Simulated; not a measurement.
# NbRu3: the effect of functional

Crystal: NbRu3.

```
Ru Nb
1.0
     2.77506    0.00000    0.00000
    -1.38753    2.40327    0.00000
     0.00000    0.00000    9.01327
Ru Nb
3 1
Direct
  0.33333 0.66667 0.23509
  0.33333 0.66667 0.76491
  0.00000 0.00000 0.00000
  0.00000 0.00000 0.50000
```

The cell comes from a database or a generator and needn't be the stable form of this composition.

Alike in all runs:

```yaml
Program: an electronic-structure code
Task: band structure
Potentials_or_basis: all-electron LAPW, scalar-relativistic
Basis_error_allowed: 0.002 eV/atom
k_mesh: 11 × 11 × 3
Occupations: fermi-dirac, width 0.05 eV
Spin: no spin polarisation
```

| functional | cutoff | pressure (GPa) | largest force (eV/Å) |
| --- | --- | --- | --- |
| PBEsol | 260 eV (chosen from the basis error) | -12.3 | 0.28 |
| LDA | 259 eV (chosen from the basis error) | ? | ? |
| r2SCAN | 260 eV (chosen from the basis error) | -8.1 | 0.30 |

Task: What does the run with functional LDA give?

Result: Pressure -17.3 GPa; largest force 0.35 eV/Å.

Wall-clock times with 4 atoms in the input: LDA band structure, 52 s; PBEsol band structure, 52 s; r2SCAN band structure, 60 s. They ran on 2 threads of Arm Neoverse V2. Each time covers all that its run computed. The hosts were shared with other jobs. The program was a development build.
